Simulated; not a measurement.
# BN: how well frozen cores do

Does the method matter for BN? The same cell, functional and mesh are run with full-potential LAPW, PAW with frozen cores and all-electron PAW on datasets made for the crystal.

Computed with an electronic-structure code (DFT PBE, scalar-relativistic, unless a step's input says otherwise).

### Step 1. The system as given

The structure is hexagonal, space group P6_3/mmc (No. 194). The conventional cell has a = 2.504 Å, b = 2.504 Å, c = 6.661 Å, α = 90.00°, β = 90.00°, γ = 120.00°. B (site symmetry -6m2) has 3 N at 1.45 Å as nearest neighbours. N (site symmetry -6m2) has 3 B at 1.45 Å as nearest neighbours.

Coordinates:

```cif
data_structure
_symmetry_space_group_name_H-M 'P 1'
_symmetry_Int_Tables_number 1
_cell_length_a 2.5040
_cell_length_b 2.5040
_cell_length_c 6.6612
_cell_angle_alpha 90.000
_cell_angle_beta 90.000
_cell_angle_gamma 120.000
_cell_volume 36.17
loop_
_atom_site_label
_atom_site_type_symbol
_atom_site_fract_x
_atom_site_fract_y
_atom_site_fract_z
_atom_site_occupancy
B1 B 0.33333 0.66667 0.25000 1
B2 B 0.66667 0.33333 0.75000 1
N1 N 0.33333 0.66667 0.75000 1
N2 N 0.66667 0.33333 0.25000 1
```

The structure is an experimental refinement, used without relaxation.

Atoms are numbered in the order of the input: B1, B2, N3, N4.

### Step 2. Full-potential LAPW

Input file input.yaml:

```yaml
crystal:
  lattice:
    - [2.5039917043, 0.0, 0.0]
    - [-1.2519958522, 2.1685204268, 0.0]
    - [0.0, 0.0, 6.6612]
  atoms:
    - { symbol: B, position: [0.3333333333, 0.6666666667, 0.25] }
    - { symbol: B, position: [0.6666666667, 0.3333333333, 0.75] }
    - { symbol: "N", position: [0.3333333333, 0.6666666667, 0.75] }
    - { symbol: "N", position: [0.6666666667, 0.3333333333, 0.25] }
kpoints:
  mp_grid: { grid: [11, 11, 4] }
  band_path:
    path:
      - [0.0, 0.0, 0.0]
      - [0.5, 0.0, 0.0]
      - [0.3333333333, 0.3333333333, 0.0]
      - [0.0, 0.0, 0.0]
      - [0.0, 0.0, 0.5]
      - [0.5, 0.0, 0.5]
      - [0.3333333333, 0.3333333333, 0.5]
      - [0.0, 0.0, 0.5]
      - [0.5, 0.0, 0.5]
    npoints: 8
scf:
  occupations: { method: fermi_dirac, width: 0.02 }
hamiltonian:
  xc: pbe
  pseudopotentials: { kind: all_electron, lapw: { basis_error: 0.001 } }
output:
  forces: true
  stress: true
  eigenvalues: true
  populations: true
  dos: { projected: true, de: 0.2, e_range: [-14, 8] }
```

### Step 3. PAW with frozen cores

Edit input.yaml of step 2 so:

```diff
@@ -28,3 +28,3 @@
   xc: pbe
-  pseudopotentials: { kind: all_electron, lapw: { basis_error: 0.001 } }
+  pseudopotentials: { kind: paw }
 output:
@@ -33,3 +33,5 @@
   eigenvalues: true
+  efg: { contact_densities: true }
   populations: true
+  bader: true
   dos: { projected: true, de: 0.2, e_range: [-14, 8] }
```

### Step 4. All-electron PAW on datasets made for the crystal

Edit input.yaml of step 3 so:

```diff
@@ -28,3 +28,3 @@
   xc: pbe
-  pseudopotentials: { kind: paw }
+  pseudopotentials: { kind: all_electron, datasets: crystal }
 output:
@@ -34,4 +34 @@
   efg: { contact_densities: true }
-  populations: true
-  bader: true
-  dos: { projected: true, de: 0.2, e_range: [-14, 8] }
```

(Steps that only read results are left out.)

Q: Predict the outcome of this session. Wanted: pressure; gap; Bader charges.

As calculated:

```
           quantity                                           value
           pressure  LAPW 3.29, PAW 3.32, crystal datasets 3.29 GPa
         gap (LAPW)                 4.25 eV, indirect from M–K to M
Bader charges (PAW)                            B1 +2.22, N3 -2.22 e
```

In words: The pressure of 3.3 GPa pushes the cell to expand, with the atoms held in place. A gap opens: 4.25 eV, indirect from M–K to M. It is the Kohn-Sham gap of a semilocal functional, which mostly lies below the gap found in experiment. The top eV of the valence band is mostly N 2p (89 % of the projected weight). The projection holds only the free atom's occupied shells (B 2s, B 2p, N 2s, N 2p in this range). The field gradient at B1, the largest by crystal datasets, is 2.82 by PAW and 2.90 by crystal datasets (10²¹ V/m²), within 5 %. PAW lies +0.03 GPa from LAPW in pressure and less than 0.01 eV in the gap.

**Sources of the measured values.**

Q: Is the gap direct or indirect, and at what energy does it appear?

A: In bulk crystals it is indirect. Photoluminescence at 8 K from crystals grown at high pressure and temperature shows phonon-assisted lines at 5.76, 5.79, 5.86 and 5.89 eV, which the authors take as proof of an indirect gap [3]. Reflectance of a bulk crystal at 10 K has a maximum at 6.1 eV, assigned to direct excitons [6]. A film laid down on sapphire by pulsed laser deposition absorbs most strongly near 214 nm at room temperature, and a Tauc plot was read as a direct gap of about 5.95 eV [8]. That reading is doubtful as a band gap, since the Tauc construction assumes band-to-band absorption without excitonic effects and the edge here is strongly excitonic. An exciton lies below the quasiparticle gap of its own kind, direct or indirect, by its binding energy, some tenths of an eV, and the phonon-assisted lines lie lower still by the energy of the emitted phonon.

Q: How wide are the valence bands?

A: Angle-resolved photoemission at 25 K, on a bulk-like flake exfoliated onto Nb-doped TiO₂, gives 6.8 eV for the π band and 19.4 eV for the π and σ bands together [5].

Q: What are the zone-centre phonon frequencies?

A: The high-frequency in-plane E₂g Raman mode lies at 1366.6 ± 0.2 cm⁻¹ as a mean over six bulk crystals [1], and at 1365.46 ± 0.04 cm⁻¹ in a floating-zone crystal of natural isotopic composition at 295 K [2]. The difference of 1.1 cm⁻¹ exceeds both stated errors and may come from spectrometer calibration. The interlayer shear mode of the same floating-zone crystal is at 51.78 ± 0.09 cm⁻¹ [2]. The infrared-active in-plane E₁u TO mode, fitted to room-temperature reflectance of three epitaxial films on sapphire between 8 and 60 nm thick, falls between 1367.15 and 1368.66 cm⁻¹ [7]; strain may contribute to this spread.

Q: How strongly do the layers bind?

A: Force microscopy on small mesas in ambient air at room temperature gives a cohesion energy of 0.326 ± 0.026 J/m² when the layers are pulled apart and 0.372 ± 0.015 J/m² when they are sheared [4]. The authors suggest that a little friction raises the shear result [4]. The first value is therefore the better one to set beside a calculated interlayer binding energy.

Q: What does pressure do?

A: Earlier work quoted in [3] found that the absorption edge moves down by 36 ± 1 meV/GPa up to 2.3 GPa. Other earlier measurements, also quoted there, show the high- and low-frequency E₂g modes rising by about 4 and 5 cm⁻¹/GPa between 0 and 11 GPa, and place the change to wurtzite BN near 13 GPa [3]. That pressure probably marks a kinetic onset on compression, so it is not a test of the enthalpy crossing between the two phases.

Sources

[1] "Raman Signature and Phonon Dispersion of Atomically Thin Boron Nitride" (2020, arXiv:2008.01656)
[2] "Growth of hexagonal BN crystals by traveling-solvent floating zone" (2024, arXiv:2412.17195)
[3] "Spontaneous emission of color centers at 4eV in hexagonal boron nitride under hydrostatic pressure" (2019, arXiv:1905.07985)
[4] "Direct measurements of interfacial adhesion in 2D materials and van der Waals heterostructures in ambient air" (2020, doi:10.1038/s41467-020-19411-7)
[5] "Electronic Structure of Exfoliated and Epitaxial Hexagonal Boron Nitride" (2018, arXiv:1807.11252)
[6] "Direct band-gap crossover in epitaxial monolayer boron nitride" (2019, doi:10.1038/s41467-019-10610-5)
[7] "Temperature induced giant shift of phonon energy in epitaxial boron nitride layers" (2022, arXiv:2204.12905)
[8] "Unidirectional domain growth of hexagonal boron nitride thin films" (2022, arXiv:2208.09469)

Time and hardware: 3 timed runs behind this (inputs of 4 atoms) took 13 to 42 s of wall time each, on one thread of Intel Xeon Platinum 8488C (Sapphire Rapids), where recorded. Some hosts were shared, so the times are rough. The program was a development build.
